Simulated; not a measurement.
# Ca4Sb2O: the band gap up the ladder of functionals

One table from this session's results is given with a row withheld; the runs are named, their logs left out.

Code: an electronic-structure code. PAW datasets, plane waves. No spin polarisation and no zero-point or thermal motion.

## The cell

The cell was relaxed beforehand with r2SCAN.

Space group I4/mmm (No. 139), tetragonal; conventional cell a = 4.685 Å, c = 16.291 Å, 25.54 Å³ an atom. Near Ca stand 2 O at 2.34 Å and 4 Sb at 3.26 Å; near Ca stand 1 O at 2.69 Å and 5 Sb at 3.19–3.34 Å; near Sb stand 9 Ca at 3.19–3.34 Å; near O stand 6 Ca at 2.34–2.69 Å.

The structure in full:

```cif
data_structure
_symmetry_space_group_name_H-M 'I4/mmm'
_symmetry_Int_Tables_number 139
_cell_length_a 4.6846
_cell_length_b 4.6846
_cell_length_c 16.2906
_cell_angle_alpha 90.000
_cell_angle_beta 90.000
_cell_angle_gamma 90.000
_cell_volume 357.50
loop_
_atom_site_label
_atom_site_type_symbol
_atom_site_symmetry_multiplicity
_atom_site_Wyckoff_symbol
_atom_site_fract_x
_atom_site_fract_y
_atom_site_fract_z
_atom_site_occupancy
Ca1 Ca 4 c 0.00000 0.50000 0.00000 1
Ca2 Ca 4 e 0.00000 0.00000 0.33484 1
Sb1 Sb 4 e 0.00000 0.00000 0.13915 1
O1 O 2 b 0.50000 0.50000 0.00000 1
```

Set-up of the first run:

The input, input.yaml:

```yaml
crystal:
  lattice:
    - [-2.3422828959, 2.3422828959, 8.1453109844]
    - [2.3422828959, -2.3422828959, 8.1453109844]
    - [2.3422828959, 2.3422828959, -8.1453109844]
  atoms:
    - { symbol: Ca, position: [0.5, 0.0, 0.5] }
    - { symbol: Ca, position: [0.0, 0.5, 0.5] }
    - { symbol: Ca, position: [0.3348396072, 0.3348396072, 0.0] }
    - { symbol: Ca, position: [0.6651603928, 0.6651603928, 0.0] }
    - { symbol: Sb, position: [0.1391458781, 0.1391458781, 0.0] }
    - { symbol: Sb, position: [0.8608541219, 0.8608541219, 0.0] }
    - { symbol: O, position: [0.5, 0.5, 0.0] }
kpoints:
  mp_grid: { grid: [8, 8, 8] }
  band_path:
    path:
      - [[0.0, 0.0, 0.0], [-1.097741395821e-17, 1.097741395821e-17, 0.5], [0.25, 0.25, 0.25], [6.29881574715e-18, 0.5, -6.29881574715e-18], [0.0, 0.0, 0.0], [0.5, 0.5, -0.5], [0.2706729932351, 0.7293270067649, -0.2706729932351]]
      - [[-0.2706729932351, 0.2706729932351, 0.2706729932351], [0.0, 0.0, 0.0]]
      - [[-1.097741395821e-17, 1.097741395821e-17, 0.5], [-0.04134598647022, 0.04134598647022, 0.5]]
      - [[0.5, 0.5, -0.04134598647022], [0.5, 0.5, -0.5]]
    npoints: 10
hamiltonian:
  xc: pbe
scf:
  occupations: { method: fermi_dirac, width: 0.02 }
  n_extra_bands: 5
output:
  forces: true
  stress: true
  eigenvalues: true
```

On the command line:

```console
> dft run input.yaml --threads 2 --pin off --max-ram 29491MiB --backend cpu --events-out ev --progress --plain --runs-dir out
```

Among the steps run: PBE band path; r2SCAN at the same geometry; HSE06; PBE+SOC at the same geometry; PBE0.

One of the session's tables, all rows but one given; the rest of the session is left out.

| level | gap (eV) |
| --- | --- |
| PBE | 0.91 |
| r2SCAN | 1.27 |
| HSE06 | 1.57 |
| PBE+SOC | ? |
| PBE0 | 2.21 |

**Question.** Estimate the row for PBE+SOC.

The run gave: gap (eV): 0.73. In the column «gap (eV)» it is the lowest.

Meshes: PBE 8×8×8, r2SCAN 8×8×8, HSE06 4×4×4, PBE+SOC 8×8×8, PBE0 4×4×4

What this shows: PBE+SOC gives the least gap, 0.73 eV, and PBE0 the largest, 2.21 eV. PBE reaches 58 % of the HSE06 value, and r2SCAN 81 %. PBE0 lies 0.64 eV above HSE06, which differs from it by screening the long-range exchange.

To keep in mind: Warnings in the runs' records: stress scf threshold loose, stress exchange threshold loose.

Timing: 5 timed runs behind this (inputs of 7 atoms) took 17 to 83 s of wall time each (median 34 s), on 2 threads of AMD EPYC 7R13 (Zen 3), plus one NVIDIA H100 GPU for 3 of the runs. Of these: PBE band structure, 17 s on 2 threads; r2SCAN single point, 24 s on 2 threads; HSE06 single point, 78 s on one NVIDIA H100 GPU, with 2 threads; PBE0 single point, 83 s on one NVIDIA H100 GPU, with 2 threads. Each time covers all that its run computed. The hosts were shared, and the program was a development build.
